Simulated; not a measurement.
Crystal: MgSe.

```
Se Mg
1.0
     0.00000    2.96893    2.96893
     2.96893    0.00000    2.96893
     2.96893    2.96893    0.00000
Se Mg
1 1
Direct
  0.75000 0.75000 0.75000
  0.00000 0.00000 0.00000
```

The cell comes from a database or a generator and needn't be the stable form of this composition.

- Program: an electronic-structure code
- Task: relaxation of cell and atoms
- Functional: B3LYP
- Potentials or basis: built-in PAW
- Cutoff: 420 eV (not typed: the program's choice for these potentials)
- k mesh: 4 × 4 × 4
- Occupations: fermi-dirac, width 0.05 eV
- Spin: no spin polarisation

At the start: volume 26.17 Å³/atom.

Question: Where does the relaxation end?

Answer: It ends after 4 steps and the volume is 27.04 Å³/atom (+3.3 %); space group F-43m (No. 216, to 0.05 Å).

Step by step:
```tsv
step	energy change (eV)	largest force (eV/Å)	volume (Å³)
1	0.0000	0.0000	52.34
2	-0.0084	0.0000	53.98
3	-0.0085	0.0000	54.09
4	-0.0086	0.0000	54.09
```

Final structure:
```cif
data_structure
_symmetry_space_group_name_H-M 'P 1'
_symmetry_Int_Tables_number 1
_cell_length_a 4.2449
_cell_length_b 4.2449
_cell_length_c 4.2449
_cell_angle_alpha 60.000
_cell_angle_beta 60.000
_cell_angle_gamma 60.000
_cell_volume 54.09
loop_
_atom_site_label
_atom_site_type_symbol
_atom_site_fract_x
_atom_site_fract_y
_atom_site_fract_z
_atom_site_occupancy
Se1 Se 0.75000 0.75000 0.75000 1
Mg1 Mg 0.00000 0.00000 0.00000 1
```

Caveat: the k mesh is coarse (spacing up to 0.46 Å⁻¹), so the values aren't converged, least of all with exact exchange; the plane-wave basis is chosen anew once the cell has moved, so the energies of steps on either side of that aren't comparable; the PAW data sets come from PBE, with cores solved anew for the run's functional, which leaves a small shift of forces and pressure.

Run time: the B3LYP cell relaxation behind this (2 atoms in its input) took 13 s (wall time) on one NVIDIA H100 GPU, with 2 threads of AMD EPYC 7R13 (Zen 3). The host was shared with other jobs. The program was a development build.
